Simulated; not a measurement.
KRb2InF6 (from a published structure) at its r2SCAN geometry, run at 3 levels of theory. No magnetic order; the structure comes from an open crystallographic database, the properties from the calculation.

The PBE+SOC input:
```yaml
crystal:
  lattice:
    - [-3.1743690131, 3.1743690131, 4.6303421712]
    - [3.1743690131, -3.1743690131, 4.6303421712]
    - [3.1743690131, 3.1743690131, -4.6303421712]
  atoms:
    - { symbol: K, position: [0.5, 0.5, 0.0] }
    - { symbol: Rb, position: [0.75, 0.25, 0.5] }
    - { symbol: Rb, position: [0.25, 0.75, 0.5] }
    - { symbol: In, position: [0.0, 0.0, 0.0] }
    - { symbol: F, position: [0.2852485406, 0.8395597146, 0.1248082553] }
    - { symbol: F, position: [0.8395597146, 0.7147514594, 0.554311174] }
    - { symbol: F, position: [0.7147514594, 0.1604402854, 0.8751917447] }
    - { symbol: F, position: [0.1604402854, 0.2852485406, 0.445688826] }
    - { symbol: F, position: [0.2252094134, 0.2252094134, 0.0] }
    - { symbol: F, position: [0.7747905866, 0.7747905866, 0.0] }
kpoints:
  mp_grid: { grid: [6, 6, 6] }
  band_path:
    path:
      - [0.0, 0.0, 0.0]
      - [0.0, 0.0, 0.5]
      - [0.25, 0.25, 0.25]
      - [0.0, 0.5, 0.0]
      - [0.5, 0.5, -0.5]
      - [0.3674975091, 0.6325024909, -0.3674975091]
      - [-0.3674975091, 0.3674975091, 0.3674975091]
      - [-0.2349950182, 0.2349950182, 0.5]
      - [0.5, 0.5, -0.2349950182]
    npoints: 1
hamiltonian:
  xc: pbe
scf:
  occupations: { method: fixed }
  n_extra_bands: 12
magnetization:
  noncollinear: true
  spin_orbit: true
output:
  forces: true
  stress: true
  eigenvalues: true
  write_density: true
  write_potential: true
  elf: true
  volumetric_format: npy
```

Main results, then, where recorded, the levels near the gap in eV from the Fermi energy (columns number the bands from 0), one row a point of the path (Γ, X, P, N, M, S, S₀, R, G):
```
Crystal: 10 atoms, lattice volume = 186.633 Å³
Symmetry: 8 space group operations + 8 with time reversal
Magnetic group: BNS 87.76 (UNI 736)
```
```
Basis set: ecut = 420 eV, 3671 PW (Γ)
Bands: 94, of which v1, the nominal top of the filled ones, is band 82 counted from 1 (81 counted from 0)
k-points: 36 of 216
Free energy (F): -18534.109434 eV
Fermi energy:    1.551828 eV
--- Forces (eV/Å), atoms counted from 1 ---
  atom   1  K       0.00000      0.00000      0.00000
  atom   2  Rb      0.00000      0.00000      0.00000
  atom   3  Rb      0.00000      0.00000      0.00000
  atom   4  In      0.00000      0.00000      0.00000
  atom   5  F     -0.13138      0.24604      0.00000
  atom   6  F     -0.24604    -0.13138      0.00000
  atom   7  F       0.13138    -0.24604      0.00000
  atom   8  F       0.24604      0.13138      0.00000
  atom   9  F       0.00000      0.00000      0.27972
  atom  10  F       0.00000      0.00000    -0.27972
--- Stress (GPa, compression-positive) ---
        2.744414       0.000000       0.000000
        0.000000       2.744414       0.000000
        0.000000       0.000000       2.746532
  P = ⅓ Tr σ = 2.7451 GPa (27.451 kbar)
```
```tsv
band_72	band_73	band_74	band_75	band_76	band_77	band_78	band_79	band_80	band_81	band_82	band_83	band_84	band_85	band_86	band_87
-0.238	-0.238	-0.204	-0.204	-0.197	-0.197	-0.125	-0.125	-0.106	-0.106	5.622	5.622	9.075	9.075	9.356	9.356
-0.283	-0.283	-0.274	-0.274	-0.162	-0.162	-0.125	-0.125	-0.088	-0.088	7.062	7.062	8.598	8.598	9.366	9.366
-0.179	-0.179	-0.172	-0.172	-0.144	-0.144	-0.130	-0.130	-0.087	-0.087	7.146	7.146	8.961	8.961	8.977	8.977
-0.213	-0.213	-0.177	-0.177	-0.070	-0.070	-0.018	-0.018	0.000	0.000	6.924	6.924	8.343	8.343	9.861	9.861
-0.308	-0.308	-0.284	-0.284	-0.281	-0.281	-0.220	-0.220	-0.062	-0.062	6.979	6.979	8.183	8.183	9.610	9.610
-0.267	-0.267	-0.235	-0.235	-0.218	-0.218	-0.105	-0.105	-0.057	-0.057	7.050	7.050	8.525	8.525	9.260	9.260
-0.267	-0.267	-0.235	-0.235	-0.218	-0.218	-0.105	-0.105	-0.057	-0.057	7.050	7.050	8.525	8.525	9.260	9.260
-0.293	-0.293	-0.267	-0.267	-0.157	-0.157	-0.102	-0.102	-0.040	-0.040	7.099	7.099	8.798	8.798	9.174	9.174
-0.293	-0.293	-0.267	-0.267	-0.157	-0.157	-0.102	-0.102	-0.040	-0.040	7.099	7.099	8.798	8.798	9.174	9.174
```

The PBE+SOC gap is indirect, 5.62 eV (N to Γ), below the direct gap of 5.73 eV at Γ.

HSE06. Against the first input these blocks differ (the band path and keys that only write files left aside):
```yaml
kpoints:
  mp_grid: { grid: [4, 4, 4] }
hamiltonian:
  xc: hse06
scf:
  occupations: { method: fixed }
  n_extra_bands: 6
```
(magnetization left out)

```
Basis set: ecut = 420 eV, 3671 PW (Γ)
Bands: 47, of which v1, the nominal top of the filled ones, is band 41 counted from 1 (40 counted from 0)
k-points: 14 of 64
Exchange kernel: α = 0.2500, screened, ω = 0.2079 Å⁻¹, Wigner–Seitz truncation, v(0) = 1046.8261 eV·Å³, q-mesh 4×4×4
hybrid outer 1: dexx = +2.749e-2 eV, tail = 4.88e-5 eV
hybrid outer 2: dexx = +7.551e-7 eV, tail = 2.67e-8 eV, Δε = 5.03e-3 eV, ΔF = 1.98e-2 eV/Å
hybrid outer 3: dexx = +5.481e-10 eV, tail = 8.73e-10 eV, Δε = 6.14e-5 eV, ΔF = 1.78e-4 eV/Å
Free energy (F): -18539.941482 eV
Fermi energy:    0.022919 eV
--- Forces (eV/Å), atoms counted from 1 ---
  atom   1  K       0.00000      0.00000      0.00000
  atom   2  Rb      0.00000      0.00000      0.00000
  atom   3  Rb      0.00000      0.00000      0.00000
  atom   4  In      0.00000      0.00000      0.00000
  atom   5  F       0.04820    -0.05684      0.00000
  atom   6  F       0.05684      0.04820      0.00000
  atom   7  F     -0.04820      0.05684      0.00000
  atom   8  F     -0.05684    -0.04820      0.00000
  atom   9  F       0.00000      0.00000    -0.07418
  atom  10  F       0.00000      0.00000      0.07418
--- Stress (GPa, compression-positive) ---
        0.858384       0.000000       0.000000
        0.000000       0.858384       0.000000
        0.000000       0.000000       0.762401
  P = ⅓ Tr σ = 0.8264 GPa (8.264 kbar)
```
```tsv
band_36	band_37	band_38	band_39	band_40	band_41	band_42	band_43
-0.356	-0.254	-0.254	-0.219	-0.180	7.634	11.020	11.503
-0.405	-0.284	-0.257	-0.224	-0.157	9.268	10.577	11.364
-0.286	-0.286	-0.269	-0.171	-0.080	9.356	10.958	10.958
-0.336	-0.311	-0.185	-0.012	0.000	9.064	10.329	11.895
-0.421	-0.421	-0.409	-0.213	-0.165	9.174	10.142	11.562
-0.394	-0.355	-0.264	-0.178	-0.092	9.245	10.500	11.282
-0.394	-0.355	-0.264	-0.178	-0.092	9.245	10.500	11.282
-0.420	-0.294	-0.288	-0.197	-0.057	9.304	10.782	11.187
-0.420	-0.294	-0.288	-0.197	-0.057	9.304	10.782	11.187
```

The HSE06 gap is indirect, 7.63 eV (N to Γ), below the direct gap of 7.81 eV at Γ. With the atoms held, the mean pressure is +0.8 GPa (compression positive). The stress of a hybrid is loosely converged here.

PBE0. Against the first input these blocks differ (the band path and keys that only write files left aside):
```yaml
kpoints:
  mp_grid: { grid: [4, 4, 4] }
hamiltonian:
  xc: pbe0
scf:
  occupations: { method: fixed }
  n_extra_bands: 6
```
(magnetization left out)

```
Basis set: ecut = 420 eV, 3671 PW (Γ)
Bands: 47, of which v1, the nominal top of the filled ones, is band 41 counted from 1 (40 counted from 0)
k-points: 14 of 64
Exchange kernel: α = 0.2500, full range, Wigner–Seitz truncation, v(0) = 18114.2416 eV·Å³, q-mesh 4×4×4
hybrid outer 1: dexx = +3.572e-2 eV, tail = 6.78e-5 eV
hybrid outer 2: dexx = +1.301e-6 eV, tail = 4.34e-8 eV, Δε = 4.34e-3 eV, ΔF = 1.80e-2 eV/Å
hybrid outer 3: dexx = +1.409e-9 eV, tail = 9.14e-10 eV, Δε = 1.02e-4 eV, ΔF = 1.44e-4 eV/Å
Free energy (F): -18539.827441 eV
Fermi energy:    -0.388652 eV
--- Forces (eV/Å), atoms counted from 1 ---
  atom   1  K       0.00000      0.00000      0.00000
  atom   2  Rb      0.00000      0.00000      0.00000
  atom   3  Rb      0.00000      0.00000      0.00000
  atom   4  In      0.00000      0.00000      0.00000
  atom   5  F       0.04858    -0.05807      0.00000
  atom   6  F       0.05807      0.04858      0.00000
  atom   7  F     -0.04858      0.05807      0.00000
  atom   8  F     -0.05807    -0.04858      0.00000
  atom   9  F       0.00000      0.00000    -0.07685
  atom  10  F       0.00000      0.00000      0.07685
--- Stress (GPa, compression-positive) ---
        0.803911       0.000000       0.000000
        0.000000       0.803911       0.000000
        0.000000       0.000000       0.688965
  P = ⅓ Tr σ = 0.7656 GPa (7.656 kbar)
```
```tsv
band_36	band_37	band_38	band_39	band_40	band_41	band_42	band_43
-0.362	-0.257	-0.257	-0.220	-0.182	8.403	11.805	12.292
-0.410	-0.288	-0.261	-0.227	-0.159	10.049	11.359	12.155
-0.290	-0.290	-0.274	-0.174	-0.080	10.138	11.743	11.743
-0.340	-0.315	-0.189	-0.011	0.000	9.845	11.111	12.681
-0.425	-0.425	-0.414	-0.215	-0.168	9.954	10.925	12.349
-0.399	-0.359	-0.267	-0.181	-0.093	10.027	11.284	12.067
-0.399	-0.359	-0.267	-0.181	-0.093	10.027	11.284	12.067
-0.425	-0.297	-0.292	-0.201	-0.058	10.087	11.567	11.971
-0.425	-0.297	-0.292	-0.201	-0.058	10.087	11.567	11.971
```

With PBE0 the valence top lies at N and the conduction bottom at Γ, 8.40 eV higher; the smallest vertical gap, at Γ, is 8.58 eV. With the atoms held, the mean pressure is +0.8 GPa (compression positive). The stress of a hybrid is loosely converged here.

Small level splittings and stresses of the hybrids carry the error of their coarser meshes.

Totals of different functionals, or with and without spin-orbit coupling, can't be compared.

Only the levels marked +SOC include spin-orbit coupling.

The meshes of the hybrids are coarse, so their gaps aren't converged to the digits shown.

Run times: 6 timed runs behind this (inputs of 10 atoms) took 12 to 87 s of wall time each (median 56 s), on 2 threads of AMD EPYC 7R13 (Zen 3), plus one NVIDIA H100 GPU for 3 of the runs. For example: PBE band structure, 12 s on 2 threads; PBE relaxation, 55 s on 2 threads; r2SCAN relaxation, 58 s on 2 threads; PBE0 single point, 61 s on one NVIDIA H100 GPU, with 2 threads; HSE06 single point, 87 s on one NVIDIA H100 GPU, with 2 threads. This isn't a like-for-like benchmark. The hosts were shared, and the program was a development build.
